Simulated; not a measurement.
## A run on Ti₂C that went wrong

Someone meant to compute Ti₂C with r2SCAN, plane waves and PAW and wrote this input.

```yaml
crystal:
  lattice:
    - [1.540698181, 0.8895225095, 4.8137698526]
    - [-1.540698181, 0.8895225095, 4.8137698526]
    - [0.0, -1.779045019, 4.8137698526]
  atoms:
    - { symbol: Ti, position: [0.0, 0.0, 3.5453] }
    - { symbol: Ti, position: [0.0, 0.0, 10.896] }
    - { symbol: C, position: [0.0, 0.0, 7.2207] }
basis:
  ecutwfc: 500
kpoints:
  mp_grid: { grid: [6, 6, 6] }
hamiltonian:
  xc: r2scan
scf:
  occupations: { method: gaussian, width: 0.1 }
  max_iter: 100
output:
  forces: true
  stress: true
  eigenvalues: true
```

Command:

```bash
dft run input.yaml --threads 1 --pin off --max-ram 2560MiB --backend cpu --events-out ev --progress --plain --runs-dir out
```

The program printed (HF is the Harris–Foulkes energy, dr2 the density residual in eV):

```text
Crystal: 3 atoms, lattice volume = 39.583 Å³
Basis set: ecut = 500 eV, 1013 PW (Γ), FFT grids on a1−a3, a2−a3, a3, exchange–correlation on 96×96×160 points (64 copies of the dense FFT grid, shifted against one another)
Bands: 18, of which v1, the nominal top of the filled ones, is band 14 counted from 1 (13 counted from 0)
Symmetry: 2 space group operations
Space group: Cm (ITA 8), of the structure as read, at distance tolerance 3.4e-5 Å
k-points: 68 of 216 (time reversal used)
PAW frozen core: Ti, regenerated for the run's functional (the file was generated under x = pbe(κ = 0.804, μ = 0.2195), c = pbe(β = 0.0667))
PAW frozen core: C, regenerated for the run's functional (the file was generated under x = pbe(κ = 0.804, μ = 0.2195), c = pbe(β = 0.0667))
Initial density: superposition of atomic densities, corrected by the library's trained network
SCF iter   1: HF=-5254.236542 eV  Δρ=4.75e-2  dr2=1.27e0  dr2_τ=5.06e-1
SCF iter   2: HF=-5254.222047 eV  Δρ=1.43e-2  dr2=7.32e-2  dr2_τ=5.02e-2
SCF iter   3: HF=-5254.230989 eV  Δρ=7.38e-3  dr2=1.73e-2  dr2_τ=8.29e-4
SCF iter   4: HF=-5254.236438 eV  Δρ=2.56e-3  dr2=2.67e-3  dr2_τ=2.48e-4
   ...
SCF iter   7: HF=-5254.237062 eV  Δρ=1.67e-4  dr2=1.86e-5  dr2_τ=8.92e-7
SCF iter   8: HF=-5254.237060 eV  Δρ=5.88e-5  dr2=2.13e-6  dr2_τ=9.69e-8
SCF iter   9: F=-5254.237061 eV  HF=-5254.237061 eV  Δρ=9.65e-6  dr2=2.76e-8  dr2_τ=2.53e-9
SCF 1 converged in 9 iterations: F = -5254.237061 eV  dr2 = 2.76e-8
SCF converged after 9 iterations
Free energy (F): -5254.237061 eV
E sigma→0 (E₀):  -5254.230093 eV
Entropy (-TS):   -0.013935 eV (-4.645 meV/atom)
Fermi energy:    12.867520 eV
--- Forces (eV/Å), atoms counted from 1 ---
  atom   1  Ti    -0.00000000    -0.13535283    -4.26922463
  atom   2  Ti     0.00000000     0.12909290     4.28454739
  atom   3  C      0.00000000     0.00626448    -0.01540082
--- Stress (GPa, compression-positive) ---
        2.900490       0.000000      -0.000000
        0.000000      19.886247     -75.714038
       -0.000000     -75.714062     160.797945
  P = ⅓ Tr σ = 61.1949 GPa (611.949 kbar)
```

Problem. The run finished without an error. What is wrong all the same?

Solution. The fault is Cartesian positions typed as fractional ones. The positions, taken modulo the cell, no longer form the crystal. The cure is fractional positions.

Fix (which also takes the mesh and iteration limit of the reference run):

```diff
 crystal:
   atoms:
-    - { symbol: Ti, position: [0.0, 0.0, 3.5453] }
-    - { symbol: Ti, position: [0.0, 0.0, 10.896] }
-    - { symbol: C, position: [0.0, 0.0, 7.2207] }
+    - { symbol: Ti, position: [0.24549783, 0.24549783, 0.24549783] }
+    - { symbol: Ti, position: [0.75450217, 0.75450217, 0.75450217] }
+    - { symbol: C, position: [0.5, 0.5, 0.5] }
 kpoints:
-  mp_grid: { grid: [6, 6, 6] }
+  mp_grid: { grid: [18, 18, 18] }
 scf:
-  max_iter: 100
```

Result of the mended run: a pressure of -0.50 GPa, a largest force of 0.084 eV/Å, no gap. The faulty run's energy lay 2.80 eV per atom higher.

Time of the mended run: 61 s on 1 thread of Oxide Virtual Turin-like Processor (Zen 5), on a shared host, peak memory 0.8 GiB.